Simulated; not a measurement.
## Time and memory for KV₃Se₂O₁₂

```yaml
crystal:
  lattice:
    - [7.121, 0.0, 0.0]
    - [-3.5605, 6.1669669003, 0.0]
    - [0.0, 0.0, 11.4]
  atoms:
    - { symbol: K, position: [0.3333333333, 0.6666666667, 0.9655] }
    - { symbol: K, position: [0.6666666667, 0.3333333333, 0.4655] }
    - { symbol: V, position: [0.7863, 0.12, 0.78346] }
    - { symbol: V, position: [0.6663, 0.7863, 0.28346] }
    - { symbol: V, position: [0.88, 0.6663, 0.78346] }
    - { symbol: V, position: [0.2137, 0.88, 0.28346] }
    - { symbol: V, position: [0.3337, 0.2137, 0.78346] }
    - { symbol: V, position: [0.12, 0.3337, 0.28346] }
    - { symbol: Se, position: [0.3333333333, 0.6666666667, 0.51033] }
    - { symbol: Se, position: [0.6666666667, 0.3333333333, 0.01033] }
    - { symbol: Se, position: [0.0, 0.0, 0.06094] }
    - { symbol: Se, position: [0.0, 0.0, 0.56094] }
    - { symbol: O, position: [0.801, 0.2193, 0.9465] }
    - { symbol: O, position: [0.5817, 0.801, 0.4465] }
    - { symbol: O, position: [0.7807, 0.5817, 0.9465] }
    - { symbol: O, position: [0.199, 0.7807, 0.4465] }
    - { symbol: O, position: [0.4183, 0.199, 0.9465] }
    - { symbol: O, position: [0.2193, 0.4183, 0.4465] }
    - { symbol: O, position: [0.8835, 0.1344, 0.6255] }
    - { symbol: O, position: [0.7491, 0.8835, 0.1255] }
    - { symbol: O, position: [0.8656, 0.7491, 0.6255] }
    - { symbol: O, position: [0.1165, 0.8656, 0.1255] }
    - { symbol: O, position: [0.2509, 0.1165, 0.6255] }
    - { symbol: O, position: [0.1344, 0.2509, 0.1255] }
    - { symbol: O, position: [0.7441, 0.8767, 0.8171] }
    - { symbol: O, position: [0.8674, 0.7441, 0.3171] }
    - { symbol: O, position: [0.1233, 0.8674, 0.8171] }
    - { symbol: O, position: [0.2559, 0.1233, 0.3171] }
    - { symbol: O, position: [0.1326, 0.2559, 0.8171] }
    - { symbol: O, position: [0.8767, 0.1326, 0.3171] }
    - { symbol: O, position: [0.5401, 0.0743, 0.7542] }
    - { symbol: O, position: [0.4658, 0.5401, 0.2542] }
    - { symbol: O, position: [0.9257, 0.4658, 0.7542] }
    - { symbol: O, position: [0.4599, 0.9257, 0.2542] }
    - { symbol: O, position: [0.5342, 0.4599, 0.7542] }
    - { symbol: O, position: [0.0743, 0.5342, 0.2542] }
kpoints:
  mp_grid: { grid: [4, 4, 2] }
scf:
  occupations: { method: fermi_dirac, width: 0.02 }
hamiltonian:
  xc: pbe
  pseudopotentials: { kind: paw }
output:
  forces: true
  stress: true
  populations: true
  efg:
    quadrupole_moments_barn: { K: 0.0603, V: -0.052, O: -0.02558 }
    contact_densities: true
```

```sh
dft run input.yaml --threads 1 --pin off --max-ram 3072MiB --backend cpu --events-out ev --progress --plain --runs-dir out
```

It runs on 1 thread of Arm Neoverse V1 (aarch64; 8 cores open to the job, memory cap 3.0 GiB, no GPU), a shared host with a load of 0.4 a core.

Task: Estimate the wall time and the peak memory.

Result: About 2.3 min of wall time (2.3 min of CPU time) and 1.2 GiB. The run holds 304 valence electrons in 188 bands, about 9789 plane waves a k-point and 8 irreducible k-points, and took 11 SCF iterations. Times on a shared host vary by tens of per cent.
